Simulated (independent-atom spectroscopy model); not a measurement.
**Microprobe k-ratios of MgV₂O₅**

Material: MgV₂O₅, density 3.217 g/cm³ (from a DFT-relaxed cell). Simulated microprobe data: single-scattering Monte Carlo (8000 tracks, Dirac elastic cross sections, Joy-Luo stopping), k-ratios against notional pure-element standards, absorption on the way out, no fluorescence or Coster-Kronig feeding. H to Be give no line. Absorption of lines under 1 keV comes from tables that are poor there, so their k-ratios are uncertain by tens of per cent; lines near an edge of the matrix are ill-defined too.

Input settings:

```yaml
task: "epma"
elements: ["Mg", "V", "O"]
counts: [1, 2, 5]
density: 3.217   # g/cm^3
beam_energy: 10.0   # keV
take_off_angle: 52.5   # deg
```

Beam 10 keV at normal incidence, take-off angle 52.5°.

```tsv
line	mass share (%)	k-ratio	k / mass fraction	escaping fraction	mean depth (nm)
Mg Kα	11.8	0.0960	0.81	0.74	280
V Kα	49.4	0.427	0.86	0.99	180
O Kα	38.8	0.197	0.51	0.38	300
```

Run: 0.49 s of CPU time on 1 thread of Intel(R) Xeon(R) Processor @ 2.60GHz (shared host), peak memory 0.87 GiB. The time includes the standards where they had not yet been cached.
